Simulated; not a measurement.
**PtS: the effect of functional**

PtS:

```xyz
4
Lattice="3.5404 0.0000 0.0000 0.0000 3.5404 0.0000 0.0000 0.0000 6.1968" Properties=species:S:1:pos:R:3 pbc="T T T"
Pt    0.0000    1.7702    0.0000
Pt    1.7702    0.0000    3.0984
S     0.0000    0.0000    1.5492
S     0.0000    0.0000    4.6476
```

The cell comes from a database or a generator and needn't be the stable form of this composition.

The cell isn't the ideal one: volume scaled by 1.04.

Alike in all runs:

| Property | Result |
| --- | --- |
| Program | unnamed code |
| Task | single point |
| Potentials or basis | all-electron LAPW, scalar-relativistic |
| Cutoff | 272 eV (chosen from the basis error) |
| Basis error allowed | 0.002 eV/atom |
| k mesh | 8 × 8 × 5 |
| Occupations | fermi-dirac, width 0.05 eV |
| Spin | no spin polarisation |

```tsv
functional	gap on the mesh (eV)	pressure (GPa)
LDA	0.24	-10.9
PBEsol	?	?
r2SCAN	0.63	-5.5
```

**Question.** What does the run with functional PBEsol give?

**Answer.** gap on the mesh 0.28 eV; pressure -8.1 GPa.

Caveats: spin-orbit coupling is left out, which moves the levels of the heavy elements; an odd mesh through Γ misses points on the zone boundary, where band edges often lie.

Wall times with 4 atoms in the input: LDA single point, 26 s; PBEsol single point, 26 s; r2SCAN single point, 29 s. They ran on 2 threads of Arm Neoverse V2. The times give a sense of scale, and aren't a controlled comparison. The hosts were shared, and the program was a development build.
